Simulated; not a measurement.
KNiF3: experiment and calculation

**Experimental background.**

A printed reference work, data compilation reports, for a bulk crystal of KNiF3 at 78 K: lattice constant a 4.002 Å.

A printed reference work, monograph reports, for a bulk crystal of KNiF3: high-frequency dielectric constant 2.3.

How close the calculation comes is told below.

Computed with DFT PBE, scalar-relativistic, plane waves, PAW.

Settings: cutoff 420 eV, Γ-centred mesh 8×8×8 on the computed 5-atom cell, Gaussian smearing of 0.02 eV; collinear spin from starting moments 0 1.86 0 0 0 μB.

Relaxed structure, symmetry kept:

```cif
data_structure
_symmetry_space_group_name_H-M 'Pm-3m'
_symmetry_Int_Tables_number 221
_cell_length_a 4.0797
_cell_length_b 4.0797
_cell_length_c 4.0797
_cell_angle_alpha 90.000
_cell_angle_beta 90.000
_cell_angle_gamma 90.000
_cell_volume 67.90
loop_
_atom_site_label
_atom_site_type_symbol
_atom_site_symmetry_multiplicity
_atom_site_Wyckoff_symbol
_atom_site_fract_x
_atom_site_fract_y
_atom_site_fract_z
_atom_site_occupancy
K1 K 1 a 0.00000 0.00000 0.00000 1
Ni1 Ni 1 b 0.50000 0.50000 0.50000 1
F1 F 3 c 0.50000 0.50000 0.00000 1
```

| Quantity | Value |
| --- | --- |
| Space group | Pm-3m (No. 221) |
| Volume per atom | 91.6 bohr³ |
| Formation energy from the elements' standard states (uncorrected) | -2.166 eV/atom |
| Kohn–Sham band gap | 0.81 eV, indirect from R to Γ |
| Löwdin character of the top 1 eV of the valence band | Ni 3d 81 %, F 2p 18 % |
| Löwdin character of the lowest 1 eV of the conduction band | Ni 3d 88 %, F 2p 8 % (semilocal functionals without a Hubbard U place empty 3d levels too low) |
| Electron masses at the edge by Cartesian direction of the standard setting (m_e; degenerate bands sorted by energy; no spin-orbit coupling) | x: over 30, 0.77; y: over 30, 0.77; z: over 30, 0.77 |
| Hole masses at the edge by Cartesian direction of the standard setting (m_e; degenerate bands sorted by energy; no spin-orbit coupling) | x: over 30, 0.59; y: over 30, 0.59; z: over 30, 0.59 |
| Bulk modulus | 74 GPa |
| Its pressure derivative | 4.7 |
| Electronic dielectric constant xx, yy, zz of the standard setting (independent particles) | 2.7, 2.7, 2.7 |
| Bader charges (e) | K (1 in the cell) 0.89, Ni (1 in the cell) 1.40, F (3 in the cell) -0.76 |
| Total moment | 2.00 μB per cell |
| Site moments (μB; atoms counted from 1 over the whole cell) | Ni (atom 2) 1.69, F (atom 3) 0.08, F (atom 4) 0.08, F (atom 5) 0.08 |

Only this magnetic start was tried.

Against the measured lattice constant a of KNiF3, 4.002 Å (78 K; a printed reference work, data compilation), the calculated 4.080 Å is off by +1.9 %. 2 values of this kind are on record (4.002 to 4.012 Å); this one was drawn at random. The calculation is for 0 K without zero-point motion. Against the measured high-frequency dielectric constant of KNiF3, 2.3 (a printed reference work, monograph), the calculated 2.69 is off by +17.0 %. Local fields are left out. The calculated magnetic order may not be the real one, and cell, gap and energy hang on it, so these differences aren't the functional's alone.

Symmetry holds off the tilts and polar distortions that many cubic perovskites undergo.

Cost: 12 runs of about 7.9 core-minutes in all, on AMD EPYC 7R43 (Zen 3) (shared hosts).